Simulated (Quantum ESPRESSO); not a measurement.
Crystal: AgI.

```
CELL_PARAMETERS angstrom
0.00000 3.23650 3.23650
3.23650 0.00000 3.23650
3.23650 3.23650 0.00000
ATOMIC_POSITIONS crystal
I 0.75000 0.75000 0.75000
Ag 0.00000 0.00000 0.00000
```

Measurements of this composition are mostly on another form, of space group No. 229.

Base run:

* Program: Quantum ESPRESSO 7.5
* Functional: LDA
* Potentials or basis: PseudoDojo 0.4.1 SR LDA standard
* Cutoff: 1170 eV
* Density cutoff: 4680 eV
* k mesh: 7 × 7 × 7
* Occupations: fermi-dirac, width 0.05 eV
* Spin: no spin polarisation

Its results: band gap on the k mesh 1.05 eV, direct; pressure -2.0 GPa.

Task: The run is repeated on the same cell with these changes: functional from LDA to PBEsol; potentials or basis from PseudoDojo 0.4.1 SR LDA standard to PseudoDojo 0.4.1 SR PBEsol standard; cutoff from 1170 eV to 1116 eV; density cutoff from 4680 eV to 4463 eV. What comes out?

Result: Band gap on the k mesh 1.20 eV, direct; pressure -0.3 GPa.

Caveats: spin-orbit coupling is left out, which moves the levels of the heavy elements.

Wall times with 2 atoms in the input: PBEsol band structure, 1.9 min; LDA band structure, 2.4 min. They ran on one thread of Arm Neoverse V1. This isn't a like-for-like benchmark. The hosts were shared, so the times are rough.
